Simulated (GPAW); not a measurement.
Runs of GPAW 26.7.0 on Ge. Symmetry: Fd-3m, No. 227, cubic system. The conventional cell has a = 5.658 Å, b = 5.658 Å, c = 5.658 Å, α = 90.00°, β = 90.00°, γ = 90.00°. Ge (site symmetry -43m) is surrounded by 4 Ge at 2.45 Å. 

```tsv
task	level	potentials or basis	spin	cell	k mesh	optimizer	fmax	max steps	convergence	eigensolver	gap on the mesh (eV)	pressure (GPa)	relaxed volume (Å³/atom)
relaxation of cell and atoms	PBEsol	PAW data sets generated in the run's folder for this functional, pw	off	relaxed	8 × 8 × 8	BFGS	0.02 eV/Å	100	density=1e-05 forces=0.0001	-	none	0.0	(b)
relaxation of cell and atoms	RPBE	the program's PAW data sets (release 1.2.1) made for this functional, pw	off	relaxed	8 × 8 × 8	FIRE	0.02 eV/Å	60	density=1e-05 forces=0.0001	-	none	0.0	(a)
relaxation of cell and atoms	BLYP	PAW data sets generated in the run's folder for this functional, pw	off	relaxed	8 × 8 × 8	LBFGS	0.02 eV/Å	100	density=1e-05 forces=0.0001	davidson	none	0.1	25.46
relaxation of cell and atoms	PBEsol+D3(BJ)	PAW data sets generated in the run's folder for this functional, pw	off	relaxed	8 × 8 × 8	LBFGS	0.05 eV/Å	100	density=1e-05 forces=0.0001	-	0.17	0.0	22.34
band structure	BLYP	PAW data sets generated in the run's folder for this functional, pw	off	as given	8 × 8 × 8	-	-	-	-	davidson	-	7.6	-
relaxation of cell and atoms	RPBE+D4	the program's PAW data sets (release 1.2.1) made for this functional, pw	off	relaxed	8 × 8 × 8	BFGS	0.02 eV/Å	100	density=1e-05 forces=0.0001	-	(c)	0.0	22.91
band structure	PBEsol	PAW data sets generated in the run's folder for this functional, pw	SOC, no magnetisation	as given	6 × 6 × 6	-	-	-	-	-	-	1.0	-
band structure	revPBE	the program's PAW data sets (release 1.2.1) made for this functional, pw	off	as given	8 × 8 × 8	-	-	-	-	-	0.17	5.2	-
```

Alike in all rows: cutoff (eV) 600; smearing fermi-dirac 0.05 eV.

Q: Estimate the missing entries.

A: (a) 24.66; (b) 22.95; (c) 0.09.

Caveats: the real-space grid changes only in steps as the cell moves (some runs); this crystal is a semiconductor, whose small gap the functional closes, so the metal is an error of the method (some runs); the volume moved by +12 % from the deposited cell, more than functionals usually miss (some runs); spin-orbit coupling was added after a scalar SCF, so levels and gaps hold it while energy, forces, pressure and moments don't (some runs); this program's spin-orbit splittings come out too wide for heavy elements (some runs).

A k mesh can miss the band edges, and rows without SOC leave out spin-orbit coupling on Ge.

A gap of «none» marks a metal or a gap under the smearing width.

Runs at the PBE level aren't shown here.

Timing: 8 timed runs behind this (inputs of 2 atoms) took 24 s to 1.8 min of wall time each (median 29 s), on one thread of Arm Neoverse V1. Among them: PBEsol band structure, 24 s; revPBE band structure, 25 s; RPBE+D4 cell relaxation, 29 s; PBEsol+D3(BJ) cell relaxation, 29 s; BLYP cell relaxation, 38 s; RPBE cell relaxation, 1.8 min. The times give a sense of scale, and aren't a controlled comparison. The hosts were shared with other jobs, which can slow a run.
